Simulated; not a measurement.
CaF2: random displacements

Method: DFT r2SCAN, scalar-relativistic, plane waves, PAW. Cutoff 500 eV, Γ-centred 4×4×4 k-points, Gaussian smearing of 0.05 eV. No spin polarisation. Energies are free energies at this smearing, counted from the undisturbed cell; pressure is positive in compression.

Reference structure (as given, not relaxed at this level):

```
CELL_PARAMETERS angstrom
5.46250 0.00000 0.00000
0.00000 -5.46250 0.00000
0.00000 0.00000 -5.46250
ATOMIC_POSITIONS crystal
Ca 0.00000 0.50000 0.50000
Ca 0.50000 0.00000 0.50000
Ca 0.50000 0.50000 0.00000
Ca 0.00000 0.00000 0.00000
F 0.25000 0.25000 0.25000
F 0.75000 0.75000 0.25000
F 0.75000 0.25000 0.75000
F 0.25000 0.75000 0.75000
F 0.75000 0.75000 0.75000
F 0.25000 0.25000 0.75000
F 0.25000 0.75000 0.25000
F 0.75000 0.25000 0.25000
```

The atoms are displaced (Å, in the unstrained cell):

| atom | ux | uy | uz |
| --- | --- | --- | --- |
| Ca1 | 0.037 | 0.123 | 0.059 |
| Ca2 | 0.267 | -0.500 | 0.179 |
| Ca3 | 0.048 | 0.147 | -0.091 |
| Ca4 | -0.250 | 0.080 | 0.301 |
| F5 | 0.209 | 0.316 | 0.028 |
| F6 | -0.507 | 0.313 | 0.008 |
| F7 | 0.084 | -0.066 | -0.040 |
| F8 | 0.117 | -0.177 | 0.007 |
| F9 | -0.074 | 0.084 | -0.210 |
| F10 | -0.131 | -0.093 | -0.028 |
| F11 | 0.295 | -0.114 | -0.087 |
| F12 | -0.094 | -0.112 | -0.127 |

Strain (Voigt, engineering shear): (-0.0142, 0.0124, -0.0621, 0.0324, 0.0238, 0.0432).

Question: What are the energy change, the stress and the forces?

Answer: ΔE = 737.7 meV/atom; stress (xx, yy, zz, yz, xz, xy; compression positive) (26.71, 19.22, 29.93, -6.89, -3.53, -7.09) GPa; gap on the mesh 4.87 eV.
| atom | Fx (eV/Å) | Fy | Fz |
| --- | --- | --- | --- |
| Ca1 | 1.81 | -3.22 | -0.02 |
| Ca2 | -6.72 | 11.39 | -9.01 |
| Ca3 | -3.59 | -0.30 | 3.77 |
| Ca4 | 3.95 | 0.54 | -2.54 |
| F5 | -4.22 | -2.66 | 2.03 |
| F6 | 6.39 | -2.76 | -3.25 |
| F7 | -0.51 | -1.01 | -0.62 |
| F8 | -1.16 | 0.32 | -0.27 |
| F9 | -0.02 | 0.99 | 2.38 |
| F10 | 0.56 | 0.20 | 0.33 |
| F11 | -4.59 | 0.86 | 0.24 |
| F12 | 8.10 | -4.35 | 6.95 |

Cost: 1 run of about 1.1 core-minutes, on Arm Neoverse V2 (shared hosts).